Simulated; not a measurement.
LaN: vacancy hop by nudged elastic band

Run with:

```bash
dft run input.yaml --threads 4 --pin off --max-ram 8192MiB --backend cpu --events-out ev --progress --plain --runs-dir out
```

input.yaml:

```yaml
crystal:
  lattice:
    - [0.0, 5.27284, 5.27284]
    - [5.27284, 0.0, 5.27284]
    - [5.27284, 5.27284, 0.0]
  atoms:
    - { symbol: La, position: [-0.00144081, -0.00242405, 0.00332649] }
    - { symbol: "N", position: [0.24782761, 0.24987112, 0.25113996] }
    - { symbol: La, position: [-0.00265031, 0.00265413, 0.50192166] }
    - { symbol: "N", position: [0.24780521, 0.24789685, 0.75424485] }
    - { symbol: La, position: [-0.00336641, 0.49941814, -0.00329923] }
    - { symbol: La, position: [-0.00078905, 0.50193891, 0.49814557] }
    - { symbol: "N", position: [0.25247665, 0.74672085, 0.7534538] }
    - { symbol: La, position: [0.49520602, -0.00093094, 0.00131997] }
    - { symbol: "N", position: [0.7445603, 0.24282517, 0.25296967] }
    - { symbol: La, position: [0.50227745, -0.00163638, 0.49729082] }
    - { symbol: "N", position: [0.74595641, 0.24896525, 0.75800992] }
    - { symbol: La, position: [0.49800536, 0.50074017, 0.00456381] }
    - { symbol: "N", position: [0.74807364, 0.75525784, 0.24648746] }
    - { symbol: La, position: [0.49767449, 0.50243763, 0.4994093] }
    - { symbol: "N", position: [0.75254151, 0.74732335, 0.74945757] }
kpoints:
  mp_grid: { grid: [2, 2, 2] }
magnetization:
  spin_polarized: false
scf:
  occupations: { method: fermi_dirac, width: 0.05 }
hamiltonian:
  pseudopotentials: { kind: paw }
  xc: pbesol
basis:
  ecutwfc: 420
neb:
  images: 5
  relax_end_points: true
  climbing: true
  f_tol: 0.1
  max_iterations: 40
  order_check: false
  final_atoms:
    - { symbol: La, position: [-0.00144081, -0.00242405, 0.00332649] }
    - { symbol: "N", position: [0.24782761, 0.24987112, 0.25113996] }
    - { symbol: La, position: [-0.00265031, 0.00265413, 0.50192166] }
    - { symbol: "N", position: [0.25298755, -0.25047038, 1.25262872] }
    - { symbol: La, position: [-0.00336641, 0.49941814, -0.00329923] }
    - { symbol: La, position: [-0.00078905, 0.50193891, 0.49814557] }
    - { symbol: "N", position: [0.25247665, 0.74672085, 0.7534538] }
    - { symbol: La, position: [0.49520602, -0.00093094, 0.00131997] }
    - { symbol: "N", position: [0.7445603, 0.24282517, 0.25296967] }
    - { symbol: La, position: [0.50227745, -0.00163638, 0.49729082] }
    - { symbol: "N", position: [0.74595641, 0.24896525, 0.75800992] }
    - { symbol: La, position: [0.49800536, 0.50074017, 0.00456381] }
    - { symbol: "N", position: [0.74807364, 0.75525784, 0.24648746] }
    - { symbol: La, position: [0.49767449, 0.50243763, 0.4994093] }
    - { symbol: "N", position: [0.75254151, 0.74732335, 0.74945757] }
```

Origin of the cell: a database entry, scaled a little.

The cell is 2×2×2 cells of LaN with one N taken out; atom 4 (N) hops into the empty site, 3.72 Å away before the end points are relaxed. All atoms were shaken by about 0.02 Å first.

Output (shortened):

```
Warning: neb: disabling space-group detection — the band's intermediate images generally break the endpoint symmetry, so no spatial operation reduces the k-mesh or symmetrises the density, ex […]
Pseudopotentials: kind: paw
Pseudopotential: La, paw, valence charge 11, recommended cutoff 420 eV (normal), La.paw
Pseudopotential: N, paw, valence charge 5, recommended cutoff 420 eV (normal), N.paw
Functional definition: PBEsol
  exchange = pbesol_x
  correlation = pbesol_c
parallel-image band execution: 4 concurrent image workers
NEB image 0
Crystal: 15 atoms, lattice volume = 293.200 Å³
Basis set: ecut = 420 eV, 5769 PW (Γ), exchange–correlation on 100×100×100 points (8 copies of the dense FFT grid, shifted against one another)
Bands: 77, of which v1, the nominal top of the filled ones, is band 62 counted from 1 (61 counted from 0)
Symmetry: 1 space group operations
k-points: 8
[… 6 lines left out …]
Initial density: superposition of atomic densities (neutral atoms: chi_scale 0, normalization atom), corrected by the library's trained network
Functional: x = pbesol(κ = 0.804, μ = 0.123457), c = pbesol(β = 0.046)
SCF iter   1: F=—  HF=-51958.863329 eV  Δρ=1.31e-2  dr2=8.54e-1  defer=3
SCF iter   2: F=—  HF=-51958.692181 eV  Δρ=5.81e-3  dr2=2.58e-1  defer=40
SCF iter   3: F=—  HF=-51958.650636 eV  Δρ=2.90e-3  dr2=5.54e-2  defer=40
[… 4 lines left out …]
SCF iter   8: F=—  HF=-51958.639705 eV  Δρ=2.70e-5  dr2=2.93e-6  defer=40
SCF iter   9: F=—  HF=-51958.639705 eV  Δρ=5.66e-6  dr2=2.26e-7  defer=40
SCF iter  10: F=-51958.639705 eV  HF=-51958.639705 eV  Δρ=1.79e-6  dr2=2.28e-8
NEB iter   1: max|band force component| = 4.124e0 eV/Å  barrier→ = 4.0326 eV  barrier← = 4.0326 eV  Δτ_max = 0.2000 Å  (74 SCF iters)
NEB iter   2: max|band force component| = 2.539e0 eV/Å  barrier→ = 3.0324 eV  barrier← = 3.0324 eV  Δτ_max = 0.1874 Å  (59 SCF iters)
NEB iter   3: max|band force component| = 4.429e-1 eV/Å  barrier→ = 1.8744 eV  barrier← = 1.8744 eV  CI = image 3  Δτ_max = 0.0528 Å  (55 SCF iters)
NEB iter   4: max|band force component| = 2.475e-1 eV/Å  barrier→ = 1.8424 eV  barrier← = 1.8424 eV  CI = image 3  Δτ_max = 0.0446 Å  (44 SCF iters)
NEB iter   5: max|band force component| = 1.155e-1 eV/Å  barrier→ = 1.8154 eV  barrier← = 1.8154 eV  CI = image 3  Δτ_max = 0.0146 Å  (40 SCF iters)
NEB iter   6: max|band force component| = 6.183e-2 eV/Å  barrier→ = 1.8114 eV  barrier← = 1.8114 eV  CI = image 3  Δτ_max = 0.0155 Å  (37 SCF iters)
NEB iter   7: max|band force component| = 8.521e-2 eV/Å  barrier→ = 1.8088 eV  barrier← = 1.8088 eV  CI = image 3  Δτ_max = 0.0000 Å  (7 SCF iters)
--- NEB band (7 images, 7 band iterations, 316 SCF iterations, 56 more in tests of the images' electronic states and relaxations of end points) ---
  forward barrier  = 1.808792 eV
  backward barrier = 1.808790 eV
  lagrangian_above_aufbau_ev (what the smearing adds, to first order; not taken off the barriers): saddle image -0.030564 eV, end points -0.038733 and -0.038705 eV
  climbing image's point = of an order that was not read
  energies are F+E_penalty+E_count in eV, relative to image 0
  image     s (Å)  Δ vs image 0  max|band force component| (eV/Å)
      0    0.0000      0.000000                                 —
      1    0.6611      0.367194                          5.130e-2
      2    1.3220      1.239620                          8.521e-2
  *   3    1.9842      1.808792                          3.425e-2
      4    2.6476      1.239838                          8.398e-2
      5    3.3085      0.367479                          5.171e-2
      6    3.9695      0.000002                                 —
```

The converged band:

```json
{"image": "0", "path over all atoms (Å)": "0.00", "ΔF (eV)": "0.000", "N x": "5.28", "y": "5.27", "z (Å)": "2.62"}
{"image": "1", "path over all atoms (Å)": "0.66", "ΔF (eV)": "0.367", "N x": "5.28", "y": "5.68", "z (Å)": "2.22"}
{"image": "2", "path over all atoms (Å)": "1.32", "ΔF (eV)": "1.240", "N x": "5.28", "y": "6.12", "z (Å)": "1.78"}
{"image": "3", "path over all atoms (Å)": "1.98", "ΔF (eV)": "1.809", "N x": "5.28", "y": "6.59", "z (Å)": "1.31"}
{"image": "4", "path over all atoms (Å)": "2.65", "ΔF (eV)": "1.240", "N x": "5.28", "y": "7.06", "z (Å)": "0.84"}
{"image": "5", "path over all atoms (Å)": "3.31", "ΔF (eV)": "0.367", "N x": "5.28", "y": "7.50", "z (Å)": "0.40"}
{"image": "6", "path over all atoms (Å)": "3.97", "ΔF (eV)": "0.000", "N x": "5.28", "y": "7.91", "z (Å)": "-0.01"}
```

Relaxed start, forces in eV/Å:

```xyz
15
Lattice="0.000 5.273 5.273 5.273 0.000 5.273 5.273 5.273 0.000" Properties=species:S:1:pos:R:3:forces:R:3 pbc="T T T" image=0
La    0.003   -0.064   -0.012    0.000    0.000    0.000
N     2.640    2.634    2.624    0.000    0.000    0.000
La    2.701    2.634   -0.012    0.000    0.000    0.000
N     5.276    5.270    2.625   -0.001   -0.001    0.000
La    2.640   -0.003    2.624    0.000    0.000    0.000
La    5.276    2.634    2.563    0.000    0.000    0.000
N     7.912    5.271    5.260    0.000   -0.001    0.001
La    0.003    2.634    2.686    0.000    0.000    0.000
N     2.639    5.270    5.260    0.001    0.000    0.000
La    2.640    5.270    2.624    0.000    0.000   -0.001
N     5.276    7.907    5.261    0.000    0.000    0.000
La    2.578    2.634    5.261    0.001    0.000    0.000
N     5.276    5.270    7.898    0.000    0.001   -0.001
La    5.276    5.332    5.260    0.000    0.000    0.000
N     7.912    7.907    7.897    0.000    0.000    0.000
```

Highest image (3), forces in eV/Å:

```xyz
15
Lattice="0.000 5.273 5.273 5.273 0.000 5.273 5.273 5.273 0.000" Properties=species:S:1:pos:R:3:forces:R:3 pbc="T T T" image=3
La    0.003   -0.221   -0.230    0.000   -0.009   -0.005
N     2.746    2.700    2.691    0.028    0.000    0.000
La    2.497    2.586    0.037   -0.004   -0.006    0.005
N     5.276    6.589    1.308    0.000   -0.001    0.002
La    2.497    0.046    2.577   -0.007    0.005   -0.006
La    5.276    2.519    2.510    0.000    0.018    0.014
N     7.806    5.205    5.196   -0.028    0.000    0.000
La    0.003    2.854    2.844    0.000    0.005    0.009
N     2.746    5.205    5.196    0.028    0.000    0.000
La    2.783    5.319    2.577    0.007    0.006   -0.005
N     5.276    7.774    5.395    0.000    0.035   -0.035
La    2.783    2.586    5.310    0.004   -0.005    0.006
N     5.276    5.405    7.765    0.000   -0.034    0.034
La    5.276    5.386    5.378    0.000   -0.014   -0.018
N     7.806    7.973    7.964   -0.028    0.000    0.000
```

Relaxed end, forces in eV/Å:

```xyz
15
Lattice="0.000 5.273 5.273 5.273 0.000 5.273 5.273 5.273 0.000" Properties=species:S:1:pos:R:3:forces:R:3 pbc="T T T" image=6
La    0.004   -0.001   -0.071    0.000    0.000   -0.002
N     2.640    2.635    2.627    0.000    0.000    0.000
La    2.640    2.635   -0.010   -0.001    0.000    0.000
N     5.276    7.908   -0.009    0.000   -0.001   -0.001
La    2.701   -0.001    2.627    0.002    0.000    0.000
La    5.276    2.574    2.627    0.000   -0.002    0.000
N     7.912    5.271    5.262    0.001    0.001    0.001
La    0.004    2.696    2.627    0.000    0.002    0.000
N     2.639    5.272    5.262    0.001   -0.001    0.001
La    2.579    5.272    2.627   -0.002    0.000    0.000
N     5.276    7.908    5.263    0.000    0.000    0.000
La    2.640    2.635    5.263    0.000    0.000    0.000
N     5.276    5.271    7.900    0.000    0.000    0.000
La    5.277    5.271    5.324   -0.001    0.000    0.001
N     7.912    7.908    7.899    0.001    0.000    0.001
```

Barrier of this path: 1.81 eV forwards, 1.81 eV backwards, after 7 band iterations.

Caveats: no moments, though an odd count or open d shells may carry them; no spin-orbit coupling, though heavy elements are present; the k mesh is coarse if the cell is a metal; a small cell with a neutral vacancy and no spin, whose shape can make like sites unlike; the cell is held at a rescaled volume, and strain moves barriers; the hop was drawn among near neighbours and need not be the easiest path; few images and a loose tolerance, and neither the top nor the ends were tested for their order.

The run took 3.4 min on 4 threads of Arm Neoverse V1, on a shared host, peak memory 1.7 GiB, from the program's own first density.
